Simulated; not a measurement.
# CaF2 (Fm-3m)

Method: DFT PBE, scalar-relativistic, plane waves, PAW.

Settings: cutoff 420 eV, Γ-centred mesh 8×8×8 on the computed 3-atom cell, Gaussian smearing of 0.02 eV; no spin polarisation.

The structure is relaxed at this level of theory with its symmetry kept.

```
Ca F
1.0
     0.00000    2.75521    2.75521
     2.75521    0.00000    2.75521
     2.75521    2.75521    0.00000
Ca F
1 2
Direct
  0.00000 0.00000 0.00000
  0.25000 0.25000 0.25000
  0.75000 0.75000 0.75000
```

```
Space group                                                       : Fm-3m (No. 225)
Volume per atom                                                   : 13.94 Å³
Formation energy from the elements' standard states (uncorrected) : -3.921 eV/atom
Kohn–Sham band gap                                                : 7.14 eV
Löwdin character of the top 1 eV of the valence band              : F 2p 98 %
Bader charges (e)                                                 : Ca (1 in the cell) 1.67, F (2 in the cell) -0.83
```

Time and hardware: 3 timed runs behind this needed 3.8 to 13 s of wall time each, on one thread of Intel Xeon Platinum 8375C (Ice Lake), where recorded. Among them: PBE single point, 13 s. Some hosts were shared, and the program was a development build.
